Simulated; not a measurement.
**Gradients around a point defect in SiO2 with fluorine replacing O**

Defect: fluorine replacing O, cell charge +1, 36 atoms; a supercell of SiO2 (quartz type, P3_121) built from a computed structure from the Materials Project (it need not be an observed phase), with the ions relaxed around the defect (PBE).

```yaml
crystal:
  lattice:
    - [-7.37245, 4.25649, 5.43130]
    - [7.37245, -4.25649, 5.43130]
    - [2.45748, 4.25649, -5.43130]
  atoms:
    - { symbol: Si, position: [0.26881, 0.27100, 0.53934] }
    - { symbol: Si, position: [0.78241, 0.78870, 0.54940] }
    - { symbol: Si, position: [0.76911, 0.26624, 0.02989] }
    - { symbol: Si, position: [0.26615, 0.76582, 0.03522] }
    - { symbol: Si, position: [0.56335, 0.31399, 0.22236] }
    - { symbol: Si, position: [0.06873, 0.83792, 0.23479] }
    - { symbol: Si, position: [0.06582, 0.33358, 0.73438] }
    - { symbol: Si, position: [0.56008, 0.82969, 0.72879] }
    - { symbol: Si, position: [0.16598, 0.39799, 0.23164] }
    - { symbol: Si, position: [0.66329, 0.90121, 0.23062] }
    - { symbol: Si, position: [0.66999, 0.40774, 0.74534] }
    - { symbol: Si, position: [0.16619, 0.89267, 0.72650] }
    - { symbol: F, position: [0.59616, 0.52337, 0.32976] }
    - { symbol: O, position: [0.09750, 0.03141, 0.34924] }
    - { symbol: O, position: [0.09352, 0.52680, 0.84578] }
    - { symbol: O, position: [0.59559, 0.02656, 0.83613] }
    - { symbol: O, position: [0.49078, 0.35594, 0.73618] }
    - { symbol: O, position: [0.98363, 0.83906, 0.71584] }
    - { symbol: O, position: [0.98876, 0.35015, 0.22718] }
    - { symbol: O, position: [0.48870, 0.85262, 0.23142] }
    - { symbol: O, position: [0.58825, 0.30147, 0.44097] }
    - { symbol: O, position: [0.08846, 0.79125, 0.42907] }
    - { symbol: O, position: [0.08322, 0.28567, 0.92732] }
    - { symbol: O, position: [0.58012, 0.78991, 0.92779] }
    - { symbol: O, position: [0.25181, 0.31873, 0.34685] }
    - { symbol: O, position: [0.74235, 0.81166, 0.33557] }
    - { symbol: O, position: [0.75089, 0.32085, 0.84628] }
    - { symbol: O, position: [0.25021, 0.81418, 0.84261] }
    - { symbol: O, position: [0.34284, 0.63746, 0.42404] }
    - { symbol: O, position: [0.84442, 0.13968, 0.43101] }
    - { symbol: O, position: [0.84507, 0.64568, 0.93479] }
    - { symbol: O, position: [0.34011, 0.13683, 0.93106] }
    - { symbol: O, position: [0.73223, 0.86220, 0.72337] }
    - { symbol: O, position: [0.23978, 0.37912, 0.73169] }
    - { symbol: O, position: [0.23826, 0.87932, 0.22434] }
    - { symbol: O, position: [0.73742, 0.37352, 0.22345] }
```

Sites (sets of like atoms) are named by element and the number of their first atom in this list.

The defect sits at fractional position (0.5962, 0.5234, 0.3298).

The numbers come from a DFT calculation (PBE, plane waves and PAW, scalar-relativistic, 420 eV cutoff, Γ-centred 3×3×4 k-points, Fermi–Dirac smearing 0.01 eV, cell charge +1).

V_zz is the principal component of the electric field gradient with the largest magnitude, η = (V_xx − V_yy)/V_zz and C_Q = eQV_zz/h.

Moments used: Q(17O) = -25.58 mb. A dash for C_Q marks nuclei without such a moment.

The last gradient column comes from a run on the pure host: its own cell of 9 atoms at the same lattice, PBE, 6×6×5 k-points, ions relaxed with PBE. Small differences can come from the two k-meshes.

Question: List the sites by distance from the defect with their parameters.

Answer: The run is not spin-polarised.

```json
{"site": "F", "atoms alike": "1", "distance (Å)": "0.00", "to the next image (Å)": "7.33", "V_zz (10²¹ V/m²)": "17.03", "η": "0.23", "C_Q (MHz)": "–", "V_zz (η) in the pure host": "O 9.38 (0.24)"}
{"site": "Si5", "atoms alike": "1", "distance (Å)": "1.75", "to the next image (Å)": "6.60", "V_zz (10²¹ V/m²)": "8.22", "η": "0.11", "C_Q (MHz)": "–", "V_zz (η) in the pure host": "0.70 (0.50)"}
{"site": "Si2", "atoms alike": "1", "distance (Å)": "1.79", "to the next image (Å)": "5.71", "V_zz (10²¹ V/m²)": "8.76", "η": "0.10", "C_Q (MHz)": "–", "V_zz (η) in the pure host": "0.70 (0.50)"}
{"site": "O36", "atoms alike": "1", "distance (Å)": "2.59", "to the next image (Å)": "7.03", "V_zz (10²¹ V/m²)": "9.41", "η": "0.30", "C_Q (MHz)": "-5.82", "V_zz (η) in the pure host": "9.38 (0.24)"}
{"site": "O32", "atoms alike": "1", "distance (Å)": "2.61", "to the next image (Å)": "5.18", "V_zz (10²¹ V/m²)": "9.43", "η": "0.38", "C_Q (MHz)": "-5.83", "V_zz (η) in the pure host": "9.38 (0.24)"}
{"site": "O26", "atoms alike": "1", "distance (Å)": "2.62", "to the next image (Å)": "5.91", "V_zz (10²¹ V/m²)": "9.37", "η": "0.22", "C_Q (MHz)": "-5.80", "V_zz (η) in the pure host": "9.38 (0.24)"}
{"site": "O33", "atoms alike": "1", "distance (Å)": "2.63", "to the next image (Å)": "6.06", "V_zz (10²¹ V/m²)": "9.88", "η": "0.22", "C_Q (MHz)": "-6.11", "V_zz (η) in the pure host": "9.38 (0.24)"}
{"site": "O18", "atoms alike": "1", "distance (Å)": "2.63", "to the next image (Å)": "4.82", "V_zz (10²¹ V/m²)": "9.50", "η": "0.13", "C_Q (MHz)": "-5.88", "V_zz (η) in the pure host": "9.38 (0.24)"}
{"site": "O21", "atoms alike": "1", "distance (Å)": "2.65", "to the next image (Å)": "5.93", "V_zz (10²¹ V/m²)": "9.88", "η": "0.28", "C_Q (MHz)": "-6.11", "V_zz (η) in the pure host": "9.38 (0.24)"}
{"site": "Si4", "atoms alike": "1", "distance (Å)": "5.15", "to the next image (Å)": "5.21", "V_zz (10²¹ V/m²)": "0.95", "η": "0.42", "C_Q (MHz)": "–", "V_zz (η) in the pure host": "0.70 (0.50)"}
{"site": "O30", "atoms alike": "1", "distance (Å)": "5.22", "to the next image (Å)": "5.55", "V_zz (10²¹ V/m²)": "9.43", "η": "0.27", "C_Q (MHz)": "-5.83", "V_zz (η) in the pure host": "9.38 (0.24)"}
```

The nearest sites are listed, then the nearest (where missing) and the farthest of each element: 11 of 36 sites, with |V_zz| up to 9.50 on the others.

Against the pure host, among the host's own atoms, the gradient tensor moves most on Si2 at 1.79 Å, by 8.60 along its most changed direction (V_zz from 0.70 to 8.76, now along another axis); on O30, the farthest listed (5.22 Å), it moves by 0.14. On Si5 and Si2 the largest value lies along another axis than in the host, so the two V_zz can't be compared directly.

The impurity has 2 Si at 1.75–1.79 Å, angle 143°.

The defect repeats with the cell of 36 atoms, so it feels its images. Si4 and O30 lie about as near to a second image as to the first, so V_zz and η there (zeros too) aren't those beside a lone defect. A uniform background compensates the cell's charge.

The relaxation (6 steps) took 15 min of wall time (15 min of CPU time) and 1.4 GiB at its peak, on 1 thread of Arm Neoverse V1 (aarch64; 8 cores open to the job, memory cap 3.0 GiB, no GPU), a shared host with a load of 0.3 a core.
